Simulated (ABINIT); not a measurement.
Crystal: CaF2.

```
CELL_PARAMETERS angstrom
3.74957 0.00000 0.00000
0.00000 3.74957 0.00000
0.00000 0.00000 3.02289
ATOMIC_POSITIONS crystal
Ca 0.00000 0.00000 0.50000
F 0.50000 0.00000 0.00000
F 0.00000 0.50000 0.00000
```

The cell comes from a database or a generator and needn't be the stable form of this composition.

Base run:

| Item | Value |
| --- | --- |
| Program | ABINIT 10.8.3 (patched build) |
| Functional | TB-mBJ |
| Potentials or basis | JTH PAW LDA v2.0 |
| Cutoff | 762 eV |
| k mesh | 7 × 7 × 9 |
| Occupations | fermi-dirac, width 0.05 eV |
| Spin | no spin polarisation |

Its results: band gap on the k mesh 7.22 eV, indirect (least direct gap 7.66 eV).

**Question.** The run is repeated on the same cell with these changes: functional from TB-mBJ to LDA; cutoff from 762 eV to 626 eV; fine-grid cutoff from 1360.57 eV to 1224.51 eV. What comes out?

**Answer.** Band gap on the k mesh 4.96 eV, indirect (least direct gap 5.51 eV).

Caveats: the constant c of TB-mBJ comes from the pseudo density here, which moves gaps by up to 0.3 eV between sets of potentials (some runs).

A k mesh can miss the band edges.

Not every run made on this cell is shown here.

Wall time of the runs with 3 atoms in the input: LDA band structure, 40 s on one thread of Intel Xeon Platinum 8488C (Sapphire Rapids); TB-mBJ band structure, 6.1 min on one thread of Intel Xeon 6975P-C (Granite Rapids). Launch command: `abinit run.abi > log 2>&1`. This isn't a like-for-like benchmark. The hosts were shared with other jobs.
